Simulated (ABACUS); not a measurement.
# InHg (R-3m) in ABACUS: notebook

One crystal, InHg, is run at these levels: PBE; tasks: single point.

Everything below comes from runs of ABACUS 3.10.1. Logs are shortened: lines on timing, memory, paths and dates and some standing lists are left out, and cuts for length are marked.

### 1 The structure

It takes space group R-3m (No. 166, trigonal). The conventional cell has a = 3.592 Å, b = 3.592 Å, c = 13.072 Å, α = 90.00°, β = 90.00°, γ = 120.00°. Around Hg (site symmetry -3m) lie 6 In at 3.01 Å. In (site symmetry -3m) has 6 Hg at 3.01 Å as nearest neighbours.

### 2 Single point, PBE

File INPUT:

```
INPUT_PARAMETERS
suffix              InHg
calculation         scf
basis_type          lcao
pseudo_dir          ./
orbital_dir         ./
symmetry            1
dft_functional      pbe
ecutwfc             100
pseudo_rcut         10
nspin               1
nbands              21
ks_solver           genelpa
smearing_method     fd
smearing_sigma      0.00367493
scf_thr             1e-07
scf_nmax            100
mixing_type         broyden
mixing_beta         0.7
cal_force           1
cal_stress          1
out_mul             1
out_chg             1
out_pot             2
out_elf             1
```

File STRU:

```
ATOMIC_SPECIES
Hg 200.5920 Hg.upf
In 114.8180 In.upf

NUMERICAL_ORBITAL
Hg_confined-atom_7au_3s2p2d1f.orb
In_confined-atom_8au_2s2p2d.orb

LATTICE_CONSTANT
1.8897261246

LATTICE_VECTORS
1.7960000000 1.0369210835 4.3573333333
-1.7960000000 1.0369210835 4.3573333333
0.0000000000 -2.0738421669 4.3573333333

ATOMIC_POSITIONS
Direct

Hg
0.0
1
0.0000000000 0.0000000000 0.0000000000 1 1 1

In
0.0
1
0.5000000000 0.5000000000 0.5000000000 1 1 1
```

File KPT:

```
K_POINTS
0
Gamma
9 9 9 0 0 0
```

Potentials or basis: PseudoDojo NC SR 0.4.1 PBE standard, DZP LCAO (the cutoffs set its grid).

Run with:

```console
OMP_NUM_THREADS=1 mpirun -np 4 abacus > log
```

running log:

```text
ABACUS v3.10.1

               Atomic-orbital Based Ab-initio Computation at UStc

 ------------------------------------------------------------------------------------

 READING GENERAL INFORMATION
                           global_out_dir = OUT.InHg/
                           global_in_card = INPUT
                               pseudo_dir = ./
                              orbital_dir = ./
                                    DSIZE = 4
                                    GSIZE = 1

 READING UNITCELL INFORMATION
                                    ntype = 2
                  lattice constant (Bohr) = 1.88973
              lattice constant (Angstrom) = 1

 READING ATOM TYPE 1
                               atom label = Hg
                      L=0, number of zeta = 3
                      L=1, number of zeta = 2
                      L=2, number of zeta = 2
                      L=3, number of zeta = 1
             number of atom for this type = 1

 READING ATOM TYPE 2
                               atom label = In
                      L=0, number of zeta = 2
                      L=1, number of zeta = 2
                      L=2, number of zeta = 2
             number of atom for this type = 1

                        TOTAL ATOM NUMBER = 2
DIRECT COORDINATES
    atom                   x                   y                   z     mag                  vx                  vy                  vz
taud_Hg1            0.0000000000        0.0000000000        0.0000000000  0.0000        0.0000000000        0.0000000000        0.0000000000
taud_In1            0.5000000000        0.5000000000        0.5000000000  0.0000        0.0000000000        0.0000000000        0.0000000000

                          Volume (Bohr^3) = 328.565
                             Volume (A^3) = 48.6882

 Lattice vectors: (Cartesian coordinate: in unit of a_0)
               +1.796            +1.03692            +4.35733
               -1.796            +1.03692            +4.35733
                   +0            -2.07384            +4.35733
 Reciprocal vectors: (Cartesian coordinate: in unit of 2 pi/a_0)
            +0.278396           +0.160732          +0.0764994
            -0.278396           +0.160732          +0.0764994
                   +0           -0.321465          +0.0764994
 The esolver type has been set to : ksdft_lcao

                PAO radial cut off (Bohr) = 10

 Read in pseudopotential file is Hg.upf
                     pseudopotential type = NC
          exchange-correlation functional = PBE
                 nonlocal core correction = 1
                        valence electrons = 20
                                     lmax = 3
                           number of zeta = 4
                     number of projectors = 7
                           L of projector = 0
                           L of projector = 0
                           L of projector = 1
[... 208 lines left out ...]
         searching radius unit is (Bohr)) = 1.89
                         PeriodicBoundary = 1
                        Radius(unit:lat0) = 11
                                   glayer = [ 5, 5, 5 ]
                             glayer_minus = [ 4, 4, 4 ]

Find the coordinate range of the input atom(unit:lat0).
                                  min_tau = [ -14.4, -16.6, -52.3 ]
                                  max_tau = [ 14.4, 16.6, 58.8 ]
                                BoxNumber = [ 9, 9, 9 ]

 SETUP EXTENDED REAL SPACE GRID FOR GRID INTEGRATION
                          real space grid = [ 60, 60, 60 ]
                 big cell numbers in grid = [ 20, 20, 20 ]
             meshcell numbers in big cell = [ 3, 3, 3 ]
                        extended fft grid = [ 28, 28, 28 ]
                dimension of extened grid = [ 77, 77, 77 ]
                            UnitCellTotal = 125
              Atom number in sub-FFT-grid = 2
    Local orbitals number in sub-FFT-grid = 44
                                ParaV.nnr = 26326
                                 init_chg = atomic

 LCAO ALGORITHM --------------- ION=   1  ELEC=   1--------------------------------

 Density error is 0.0247681154554
----------------------------------------------------------
     Energy           Rydberg                 eV
----------------------------------------------------------
 E_KohnSham     -466.1194883115      -6341.8809898804
 E_Harris       -469.4020792076      -6386.5429302711
 E_Fermi        0.9740877183         13.2531433203
----------------------------------------------------------
[... 80 lines left out ...]
 Density error is 1.08409496543e-08
----------------------------------------------------------
     Energy           Rydberg                 eV
----------------------------------------------------------
 E_KohnSham     -466.1317583842      -6342.0479327837
 E_KS(sigma->0) -466.1313926221      -6342.0429563354
 E_Harris       -466.1317568826      -6342.0479123544
 E_band         -31.0210617183       -422.0631973780
 E_one_elec     -190.5246031811      -2592.2202124516
 E_Hartree      111.5928290598       1518.2983311528
 E_xc           -95.2886084890       -1296.4680299417
 E_Ewald        -291.9106442497      -3971.6480686467
 E_entropy(-TS) -0.0007315241        -0.0099528966
 E_descf        0.0000000000         0.0000000000
 E_exx          0.0000000000         0.0000000000
 E_Fermi        0.9620984885         13.0900214801
----------------------------------------------------------

 charge density convergence is achieved
 final etot is -6342.0479328 eV
 EFERMI = 13.09002148 eV
The vacuum level is 8.6682114863 eV

 STATE ENERGY(eV) AND OCCUPATIONS    NSPIN == 1
 1/85 kpoint (Cartesian) = 0.0000 0.0000 0.0000 (1385 pws)
       1       -102.497     0.00274348
       2       -50.8276     0.00274348
       3       -50.7698     0.00274348
       4       -50.7698     0.00274348
       5       -1.70549     0.00274348
       6       -1.67552     0.00274348
[... 128 lines left out ...]
      20        21.5240    9.12119e-76
      21        22.8900    1.24541e-87

[... levels at 79 further k points ...]

 correction force for each atom along direction 1 is 1.94651e-14
 correction force for each atom along direction 2 is -7.68571e-14
 correction force for each atom along direction 3 is -4.80225e-14
------------------------------------------------------------------------------------------
 TOTAL-FORCE (eV/Angstrom)
------------------------------------------------------------------------------------------
                       Hg1         0.0000000000         0.0000000000         0.0000000000
                       In1         0.0000000000         0.0000000000         0.0000000000
------------------------------------------------------------------------------------------

----------------------------------------------------------------
 TOTAL-STRESS (KBAR)
----------------------------------------------------------------
        46.7395675620         0.0000000000         0.0000000000
         0.0000000000        46.7395675618        -0.0000000004
         0.0000000000        -0.0000000004        66.7288611133
----------------------------------------------------------------
 TOTAL-PRESSURE: 53.402665 KBAR

 --------------------------------------------
 !FINAL_ETOT_IS -6342.0479327837410892 eV
 --------------------------------------------
```

stdout:

```text
ABACUS v3.10.1

               Atomic-orbital Based Ab-initio Computation at UStc

%%%%%%%%%%%%%%%%%%%%%%%%%%%%%%%%%%%%%%%%%%%%%%%%%%%%%%%%%%%%%%%%%%%%%%%%%%%%%%%%%%%%%%%%%%%%%%%%%%%%%%%%%
 Warning: the number of valence electrons in pseudopotential > 12 for Hg: [Xe] 4f14 5d10 6s2
[... 36 lines left out ...]
 TOTAL-STRESS (KBAR)
----------------------------------------------------------------
        46.7395675620         0.0000000000         0.0000000000
         0.0000000000        46.7395675618        -0.0000000004
         0.0000000000        -0.0000000004        66.7288611133
----------------------------------------------------------------
 TOTAL-PRESSURE: 53.402665 KBAR
```

It took 9.7 s on 4 MPI ranks of INTEL XEON PLATINUM 8581C at 2.10GHz (Emerald Rapids), shared host; peak memory 0.56 GiB.

What came out:

| Property | Result |
| --- | --- |
| Free energy | -6342.0479 eV |
| Pressure | 5.3 GPa |
| Band gap on the k mesh | none (metal or under the smearing width) |
| Mulliken charges | Hg +0.23; In -0.23 e |

Levels at points of the mesh, in eV from the Fermi level:
```
           k point  band 13  band 14  band 15  band 16  band 17  band 18  band 19  band 20
(0.00, 0.00, 0.00)    -7.24    -7.04    -7.04    -0.95     0.60     6.47     6.47    10.97
```

Caveat: the atomic orbitals were generated for these runs and aren't a published set; Mulliken charges move with the basis; the basis of atomic orbitals isn't converged, which shifts pressures, moduli and gaps.

### 3 Single point, PBE (atoms moved at random, drawn with an rms of 0.05 Å)

INPUT: that of step 2 with these lines changed.

```diff
@@ -22,4 +22 @@
 out_mul             1
-out_chg             1
-out_pot             2
-out_elf             1
```

STRU: that of step 2 with these lines changed.

```diff
@@ -22,3 +22,3 @@
 1
-0.0000000000 0.0000000000 0.0000000000 1 1 1
+0.0140090000 -0.0032690000 -0.0101430000 1 1 1
 
@@ -27,2 +27,2 @@
 1
-0.5000000000 0.5000000000 0.5000000000 1 1 1
+0.5014460000 0.4955050000 0.4931580000 1 1 1
```

KPT is that of step 2.

Potentials or basis: PseudoDojo NC SR 0.4.1 PBE standard, DZP LCAO (the cutoffs set its grid).

Run with:

```console
OMP_NUM_THREADS=1 mpirun -np 4 abacus > log
```

Wall time 13 s (4 MPI ranks of INTEL XEON PLATINUM 8581C at 2.10GHz (Emerald Rapids), shared host); peak memory 0.68 GiB.

It converged, with:

| Quantity | Value |
| --- | --- |
| Free energy | -6342.0415 eV |
| Pressure | 5.4 GPa |
| Largest force | 0.257 eV/Å |
| Band gap on the k mesh | none (metal or under the smearing width) |
| Mulliken charges | Hg +0.24; In -0.24 e |

Forces on the atoms (eV/Å):
```
Hg  -0.029 -0.031 -0.254
In   0.029  0.031  0.254
```

Stress tensor (GPa, compression positive):
```
 4.70 -0.03  0.02
-0.03  4.77  0.04
 0.02  0.04  6.76
```

Caveat: the atomic orbitals were generated for these runs and aren't a published set; Mulliken charges move with the basis; the basis of atomic orbitals isn't converged, which shifts pressures, moduli and gaps. Spin-orbit coupling is left out, which matters for the levels of Hg.

### 4 Single point, PBE

INPUT: that of step 3 with these lines changed.

```diff
@@ -11,3 +11,3 @@
 nspin               1
-nbands              21
+nbands              19
 ks_solver           genelpa
```

File STRU:

```
ATOMIC_SPECIES
Hg 200.5920 Hg.upf
In 114.8180 In.upf

NUMERICAL_ORBITAL
Hg_confined-atom_7au_2s1p1d.orb
In_confined-atom_8au_1s1p1d.orb

LATTICE_CONSTANT
1.8897261246

LATTICE_VECTORS
1.7960000000 1.0369210835 4.3573333333
-1.7960000000 1.0369210835 4.3573333333
0.0000000000 -2.0738421669 4.3573333333

ATOMIC_POSITIONS
Direct

Hg
0.0
1
0.0000000000 0.0000000000 0.0000000000 1 1 1

In
0.0
1
0.5000000000 0.5000000000 0.5000000000 1 1 1
```

KPT is that of step 3.

Potentials or basis: PseudoDojo NC SR 0.4.1 PBE standard, SZ LCAO (the cutoffs set its grid).

Run with:

```console
OMP_NUM_THREADS=1 mpirun -np 4 abacus > log
```

Wall time 4 s (4 MPI ranks of INTEL XEON PLATINUM 8581C at 2.10GHz (Emerald Rapids), shared host); peak memory 0.48 GiB.

These settings aren't checked as converged: the numbers below hold their error.

What came out:

```
Free energy            : -6340.5408 eV
Pressure               : 10.3 GPa
Band gap on the k mesh : none (metal or under the smearing width)
Mulliken charges       : Hg +0.53; In -0.53 e
```

Caveat: the atomic orbitals were generated for these runs and aren't a published set; Mulliken charges move with the basis; the basis of atomic orbitals isn't converged, which shifts pressures, moduli and gaps.
